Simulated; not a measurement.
Cu2O (Pn-3m), clamped-ion strain scan

All numbers below come from DFT PBE, scalar-relativistic, plane waves, PAW. Settings: plane waves to 420 eV, k-mesh 8×8×8 (Γ-centred), Gaussian smearing 0.05 eV. No spin polarisation. Energies are free energies at this smearing, counted from the undisturbed cell; pressure is positive in compression.

The undisturbed cell (relaxed at this level):

```
Cu O
1.0
     4.29824    0.00000    0.00000
     0.00000    4.29824    0.00000
     0.00000    0.00000    4.29824
Cu O
4 2
Direct
  0.25000 0.25000 0.25000
  0.25000 0.75000 0.75000
  0.75000 0.75000 0.25000
  0.75000 0.25000 0.75000
  0.00000 0.00000 0.00000
  0.50000 0.50000 0.50000
```

The cell is strained by ε times the Voigt pattern (0, 1, 0, 0, 0, 0) (xx, yy, zz, yz, xz, xy; engineering shear) with fractional coordinates fixed.

```csv
ε,ΔE (meV/atom),"stress summed along the pattern (GPa, tension positive)",pressure (GPa),gap on the mesh (eV)
-0.0400,?,?,5.0,0.50
-0.0300,4.8,-3.94,3.6,0.49
-0.0200,2.1,-2.58,2.4,0.49
0.0000,0.0,0.00,0.0,0.48
0.0100,0.5,1.22,-1.1,0.45
0.0200,2.0,2.40,-2.1,0.42
0.0300,?,?,-3.1,0.39
0.0400,7.9,4.65,-4.0,0.36
```

Problem. Give the withheld values.

Solution. ΔE (meV/atom) at ε = -0.0400: 8.6; stress summed along the pattern (GPa, tension positive) at ε = -0.0400: -5.34; ΔE (meV/atom) at ε = 0.0300: 4.5; stress summed along the pattern (GPa, tension positive) at ε = 0.0300: 3.55.

Timing: 8 of the runs behind this (PBE single point; inputs of 6 atoms) took 21 to 52 s of wall time each (median 42 s), on one thread of Intel Xeon at 2.5 GHz (Skylake/Cascade Lake). Launch command: `dft run input.yaml --threads 1 --pin off --max-ram 2560MiB --backend cpu --events-out ev --progress --plain --runs-dir out`. The hosts were shared, and the program was a development build.
